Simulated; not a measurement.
Space group Pm-3m (No. 221). a = 3.936 Å, b = 3.936 Å, c = 3.936 Å, α = 90.00°, β = 90.00°, γ = 90.00°
```
atom site symmetry x y z
  Ba    1a m-3m  0.0000  0.0000  0.0000
   V    1b m-3m  0.5000  0.5000  0.5000
   O    3c    4/mm.m  0.5000  0.0000  0.5000
```

Equation of state of this BaVO$_{3}$ structure (not necessarily the ground state), with shape and atoms relaxed at each volume where symmetry leaves them free. It has no gap at any of these volumes. The calculation used an electronic-structure code, DFT r2SCAN, scalar-relativistic, plane waves, PAW.

Cutoff 500 eV; k points 10×10×10 on the computed 5-atom cell (Γ-centred); Gaussian smearing, width 0.10 eV; collinear spin.

| V (Å³/atom) | E − E(largest V) (meV/atom) | P (GPa) |
| --- | --- | --- |
| 11.460 | 5.60 | 13.22 |
| 11.826 | -16.16 | 6.07 |
| 12.191 | -22.87 | 0.01 |
| 12.557 | -16.83 | -5.13 |
| 12.923 | 0.00 | -9.47 |

Task: Fit a third-order Birch–Murnaghan equation to E(V).

Result: V0 = 12.19 Å³/atom, B0 = 186 GPa, B0' = 4.5.

The state reached may not be the lowest one. Spin-orbit coupling is left out, which matters for the bands of heavy elements. The cell holds one magnetic atom, so it can only be ferromagnetic; an antiferromagnetic order may lie lower.

Symmetry holds off the tilts and polar distortions that many cubic perovskites undergo.

Cost: 5 runs of about 4.7 core-minutes in all, on Arm Neoverse V2 (shared hosts).